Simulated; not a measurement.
**HfN: equation of state with r2SCAN**

HfN:

```
Hf N
1.0
     0.00000    2.25600    2.25600
     2.25600    0.00000    2.25600
     2.25600    2.25600    0.00000
Hf N
1 1
Direct
  0.00000 0.00000 0.00000
  0.50000 0.50000 0.50000
```

```json
{
  "Program": "unnamed code",
  "Task": "equation of state",
  "Functional": "r2SCAN",
  "Potentials or basis": "all-electron LAPW, scalar-relativistic",
  "Basis error allowed": "0.001 eV/atom",
  "k mesh": "10 × 10 × 10",
  "Occupations": "fermi-dirac, width 0.05 eV",
  "Spin": "no spin polarisation"
}
```

```yaml
Equilibrium_volume: 11.59 Å³/atom
Bulk_modulus: 282 GPa
Pressure_derivative_of_the_bulk_modulus: 4.2
```

Energy against volume, from the lowest point:
```
volume (Å³/atom)  energy (meV/atom)
          10.793              53.21
          11.023              25.47
          11.252               8.08
          11.482               0.00
          11.712               0.32
          11.941               8.22
          12.171              22.94
```

All runs of the series together: 2 min on 1 thread of Arm Neoverse V2, on a shared host.

Spin-orbit coupling is left out, which matters for the levels of Hf. Zero-point motion and thermal expansion aren't in these numbers.
